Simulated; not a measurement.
Input of a run:

File input.yaml:

```yaml
crystal:
  lattice:
    - [-2.34185, 1.7113, 0.0]
    - [0.85003, 0.0, -5.05787]
    - [-2.34185, -5.1339, 0.0]
  atoms:
    - { symbol: Cu, position: [0.24799691, 0.00060149, 0.24329664] }
    - { symbol: Cu, position: [0.74799691, 0.00060149, 0.74329664] }
    - { symbol: Cu, position: [0.99799691, 0.50060149, 0.49329664] }
    - { symbol: Cu, position: [0.49799691, 0.50060149, 0.99329664] }
    - { symbol: O, position: [0.70719691, 0.75060149, 0.28409664] }
    - { symbol: O, position: [0.20719691, 0.75060149, 0.78409664] }
    - { symbol: O, position: [0.78879691, 0.25060149, 0.20249664] }
    - { symbol: O, position: [0.30482166, 0.24578955, 0.75612355] }
hamiltonian:
  xc: blyp
  pseudopotentials: { kind: paw }
kpoints:
  mp_grid: { grid: [9, 5, 5] }
scf:
  occupations: { method: fermi_dirac, width: 0.05 }
output:
  forces: true
  stress: true
  eigenvalues: true
relax:
  f_tol: 0.01
  max_steps: 40
  cell: { stress_tol: 0.05 }
```

Potentials or basis: built-in PAW.

Run with:

```bash
$ dft run input.yaml --threads 4 --pin off --max-ram 11264MiB --backend cpu --events-out ev --progress --plain --runs-dir out
```

(1) Estimate the space group after relaxing (to 0.05 Å).

(2) What does it give for the relaxed cell?

(3) Estimate the relaxed volume.

Answers

(1) P4_2/mmc (No. 131).

(2) a = 2.995 Å, b = 5.195 Å, c = 6.691 Å, α = 89.99°, β = 116.47°, γ = 90.00°.

(3) 11.65 Å³/atom.

Caveat: the pressure holds a Pulay correction of +0.8 GPa for the finite cutoff; the run has no spin polarisation; semilocal functionals often make such compounds metallic where correlation or magnetic order opens a gap, which also shifts bond lengths; the PAW data sets come from PBE, with cores solved anew for the run's functional, which leaves a small shift of forces and pressure.

The BLYP cell relaxation behind this (8 atoms in its input) needed 11 min of wall time on 4 threads of Arm Neoverse N1, with a peak memory of 0.78 GiB. The host was shared, and the program was a development build.
